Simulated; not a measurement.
Runs of the program on TiC. It takes space group Fm-3m (No. 225, cubic). Conventional cell: a = 4.331 Å, b = 4.331 Å, c = 4.331 Å, α = 90.00°, β = 90.00°, γ = 90.00°. Ti (site symmetry m-3m) has 6 C at 2.17 Å as nearest neighbours. Around C (site symmetry m-3m) lie 6 Ti at 2.17 Å. The cell is a database's computed one.

```tsv
task	level	cell	k mesh	cutoff (eV)	smearing	basis error allowed	mesh quality	gap on the mesh (eV)	pressure (GPa)	V0 of scaled cells (Å³/atom)	B0 (GPa)
elastic constants	PBE	as given	8 × 8 × 8	330	fermi-dirac 0.05 eV	0.001 eV/atom	coarse	none	(b)	-	-
single point	PBE	as given	11 × 11 × 11	313	gaussian 0.03 eV	0.001 eV/atom	not flagged	none	0.2	-	-
relaxation of cell and atoms	revPBE	relaxed	11 × 11 × 11	-	fermi-dirac 0.05 eV	0.001 eV/atom	not flagged	-	0.0	-	-
equation of state	r2SCAN	as given	11 × 11 × 11	-	fermi-dirac 0.05 eV	0.001 eV/atom	not flagged	-	-	10.13	(c)
single point	PBE	as given	11 × 11 × 11	313	gaussian 0.025 eV	0.001 eV/atom	not flagged	none	0.2	-	-
equation of state	PBEsol	as given	11 × 11 × 11	-	fermi-dirac 0.05 eV	0.001 eV/atom	not flagged	-	-	9.89	268
single point	PBE	as given	11 × 11 × 11	313	gaussian 0.015 eV	0.001 eV/atom	not flagged	none	0.2	-	-
band structure	revPBE	as given	11 × 11 × 11	313	fermi-dirac 0.05 eV	0.001 eV/atom	not flagged	-	(a)	-	-
single point	PBEsol	as given	11 × 11 × 11	312	gaussian 0.02 eV	0.001 eV/atom	not flagged	none	-6.7	-	-
single point	PBE	as given	4 × 4 × 4	265	fermi-dirac 0.03 eV	0.004 eV/atom	coarse	none	-0.7	-	-
single point	PBE	as given	11 × 11 × 11	313	gaussian 0.018 eV	0.001 eV/atom	not flagged	none	0.2	-	-
phonons	LDA	as given	8 × 8 × 8	329	fermi-dirac 0.05 eV	0.001 eV/atom	coarse	none	-	-	-
```

Alike in all rows: potentials or basis all-electron LAPW, scalar-relativistic; no spin polarisation.

Fill in the values left out.

(a) 3.6; (b) 0.3; (c) 263.

Caveats: some runs use coarse meshes; the k mesh is thin for a metal, which can move the energy by tens of meV per atom (some runs); a metal's response needs a denser mesh (some runs); elastic constants of metals need much finer meshes, so these are rough (some runs).

A gap of «none» marks a metal or a gap under the smearing width.

The runs don't all hold the same shells in valence.

Timing: 12 timed runs behind this took 1.6 to 78 s of wall time each (median 9.5 s), on one thread of Arm Neoverse V1 or Intel Xeon Platinum 8259CL (Skylake/Cascade Lake). For example: PBEsol single point (2 atoms), 7.8 s; PBE single point (5 runs, 2 atoms), 1.6 to 8.3 s each; revPBE cell relaxation (2 atoms), 19 s; LDA phonon run, 24 s; PBEsol equation of state (2 atoms), 58 s; r2SCAN equation of state (2 atoms), 78 s. This isn't a like-for-like benchmark. The hosts were shared, and the program was a development build.
